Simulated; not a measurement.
The system is Cu2Se.

```
Se Cu
1.0
     0.00000    2.90101    2.90101
     2.90101    0.00000    2.90101
     2.90101    2.90101    0.00000
Se Cu
1 2
Direct
  0.99785 0.00728 0.99488
  0.26731 0.24320 0.24375
  0.73232 0.76038 0.75376
```

The cell comes from a database or a generator and needn't be the stable form of this composition.

The cell isn't the ideal one: atoms moved at random, drawn with an rms of 0.05 Å.

A run of the program on this cell left the log below. Logs are shortened: lines on timing, memory, paths and dates and some standing lists are left out, and cuts for length are marked.

```text
Warning: RAYON_NUM_THREADS=2 ignored (pool sized by the plan → 2); use --threads N
Se: projections on atomic orbitals take those of the free atom 1s2 2s2 2p6 3s2 3p6 3d10 4s2 4p4, of charge +0.00 (hamiltonian.pseudopotentials.projection_atoms)
Cu: projections on atomic orbitals take those of the free atom 1s2 2s2 2p6 3s2 3p6 3d10 4s1, of charge +0.00 (hamiltonian.pseudopotentials.projection_atoms)
LAPW: plane waves up to 9.073 Å⁻¹, error target 1.0e-3 eV per atom; small_component_spin mean_spin; Cu in spheres of 1.244 Å, 19 of its electrons in bands, Dirac shells []; Se in spheres of 1.203 Å, 24 of its electrons in bands, Dirac shells [] (how accurate: hamiltonian.pseudopotentials.lapw.basis_error, Limitations)
Engine: dft, aarch64-unknown-linux-gnu
Pseudopotentials: kind: all_electron
Pseudopotential: Se, LAPW, valence charge 24, lapw/all_electron/scalar/gaussian/Se, Koelling and Harmon's equation, gaussian nucleus
Pseudopotential: Cu, LAPW, valence charge 19, lapw/all_electron/scalar/gaussian/Cu, Koelling and Harmon's equation, gaussian nucleus
Functional definition: PBE
  parameter kappa = 0.804
  parameter beta = 0.06672455060314922
  exchange = pbe_x(kappa = kappa, mu = beta*pi^2/3)
  correlation = pbe_c(beta = beta)
Crystal: 3 atoms, lattice volume = 48.829 Å³
Basis set: ecut = 313.66240878297674 eV, 609 PW (Γ), exchange–correlation at level 2
Bands: 38, of which v1, the nominal top of the filled ones, is band 31 counted from 1 (30 counted from 0)
Symmetry: 1 space group operations
Space group: P1 (ITA 1), of the structure as read, at distance tolerance 3.7e-5 Å
k-points: 260 of 512 (time reversal used)
Non-local potential: Se, projectors of the file, none
Non-local potential: Cu, projectors of the file, none
Initial density: superposition of atomic densities (chi_scale 0.1, normalization cell, long waves kept (reshape's long-wave potential 0.00 eV rms))
Initial wavefunctions: plane waves of lowest kinetic energy (no species holds an atomic orbital)
[... 23 lines left out ...]
--- Per-component energies (eV) ---
  E_band       = -2378.427703
  E_kinetic    = 159309.680000
  E_xc         = -6079.162478
  E_electrostatic = -309424.672996  (all electrons and nuclei)
  E_smearing   = -0.002603  (= −TS)
  E_closure    = 0.000000  (closes the sum)
  E_atoms      = -156183.236921  (free atoms, spherical and without spin; not in F)
  Σ components = -156194.158076   (vs F -156194.158076, Δ=0.00e0)
  Basis errors (estimates in eV, not in F): energy 3.6e-4 per atom: plane waves 3.2e-4 (1.8e-4 summed), levels above the bands 1.6e-82, relativity 8.4e-8, radial functions 3.9e-5, core shells 8.1e-11; eigenvalues (radial functions only) 4.4e-7; not estimated: angular momenta, meshes, grids; target (lapw.basis_error) 1.0e-3; muffin-tin radii Cu 1.244 Å, Se 1.203 Å
--- Forces (eV/Å), atoms counted from 1 ---
  atom   1  Se    -0.00698272     0.00944763     0.00972182
  atom   2  Cu     0.10131944    -0.09673534    -0.07825087
  atom   3  Cu    -0.09433754     0.08729051     0.06852740
  max |Σ_I F_I| component: 2.80e-6 eV/Å
--- Stress (GPa, compression-positive) ---
        1.679320      -0.756537      -0.996147
       -0.756537       1.662513       1.064351
       -0.996147       1.064351       1.650810
  P = ⅓ Tr σ = 1.6642 GPa (16.642 kbar)
--- Band table (eV; the first three rows and the last of 260) ---
  k-point 0: bands = ["-195.9652", "-135.4365", "-135.4302", "-135.4287", "-99.1841", "-99.1793", "-56.6145", "-56.6023", "-56.5872", "-56.5817", "-56.5746", "-56.5708", "-35.6478", "-35.6430", "-35.6412", "-35.6356", "-35.6353", "-2.0101", "7.8543", "8.0461", "8.0819", "9.7007", "9.7029", "10.8699", "10.9045", "10.9056", "11.2805", "11.2811", "12.1401", "13.3075", "13.3226", "13.3671", "16.3723", "16.4230", "16.4449", "20.1251", "22.7223", "22.7769"]
  k-point 1: bands = ["-195.9652", "-135.4365", "-135.4302", "-135.4287", "-99.1840", "-99.1793", "-56.6142", "-56.6027", "-56.5868", "-56.5814", "-56.5749", "-56.5712", "-35.6478", "-35.6430", "-35.6412", "-35.6356", "-35.6353", "-1.9144", "7.6788", "7.9305", "8.0905", "9.7405", "9.7490", "10.8263", "10.8431", "10.8572", "11.1916", "11.1996", "11.9429", "13.1661", "13.1753", "13.4423", "16.3403", "16.7709", "16.7855", "20.9830", "21.5857", "21.7553"]
  k-point 2: bands = ["-195.9652", "-135.4365", "-135.4302", "-135.4287", "-99.1839", "-99.1794", "-56.6134", "-56.6036", "-56.5859", "-56.5806", "-56.5757", "-56.5723", "-35.6477", "-35.6430", "-35.6412", "-35.6356", "-35.6352", "-1.6660", "6.9641", "7.9915", "8.1358", "9.8584", "9.8875", "10.6492", "10.7130", "10.7428", "10.9552", "11.0067", "11.4189", "12.8757", "12.9588", "13.4630", "17.1147", "17.2833", "17.4844", "20.8977", "21.2406", "21.3516"]
  k-point 259: bands = ["-195.9652", "-135.4365", "-135.4302", "-135.4287", "-99.1838", "-99.1796", "-56.6119", "-56.6053", "-56.5840", "-56.5791", "-56.5771", "-56.5742", "-35.6477", "-35.6430", "-35.6412", "-35.6355", "-35.6352", "-1.2591", "5.9836", "8.1104", "8.2091", "10.2150", "10.2313", "10.4250", "10.4514", "10.4776", "10.5438", "10.6335", "10.7148", "12.6274", "12.7785", "13.3888", "17.3041", "17.7090", "19.4375", "20.8884", "23.9713", "24.0507"]
--- Löwdin populations: 3 sites ---
  site symbol       q [e]
     0     Se     34.7198
     1     Cu     28.4888
     2     Cu     28.4890
  spilling = 0.003287 (of n_electrons = 92.000000)
```

Task: What input gives this log?

Result: Single point with PBE, no spin polarisation. The files as run (others can give the same):

input.yaml
```yaml
crystal:
  lattice:
    - [0.0, 2.901009, 2.901009]
    - [2.901009, 0.0, 2.901009]
    - [2.901009, 2.901009, 0.0]
  atoms:
    - { symbol: Se, position: [-0.002153, 0.007279, -0.005119] }
    - { symbol: Cu, position: [0.26731, 0.243199, 0.243747] }
    - { symbol: Cu, position: [0.732322, 0.760383, 0.753757] }
kpoints:
  mp_grid: { grid: [8, 8, 8] }
scf:
  occupations: { method: fermi_dirac, width: 0.05 }
hamiltonian:
  xc: pbe
  pseudopotentials: { kind: all_electron, lapw: { basis_error: 0.001 } }
output:
  forces: true
  stress: true
  eigenvalues: true
  populations: true
```

Potentials or basis: all-electron LAPW, scalar-relativistic.
Run with:
```console
$ dft run input.yaml --threads 2 --pin off --max-ram 6144MiB --backend cpu --events-out ev --progress --plain --runs-dir out
```

Caveat: the run has no spin polarisation.

Time and hardware: the PBE single point behind this (3 atoms in its input) took 2.9 min (wall time) on 2 threads of Arm Neoverse V1, with a peak memory of 1.1 GiB. The host was shared, so the time is rough. The program was a development build.
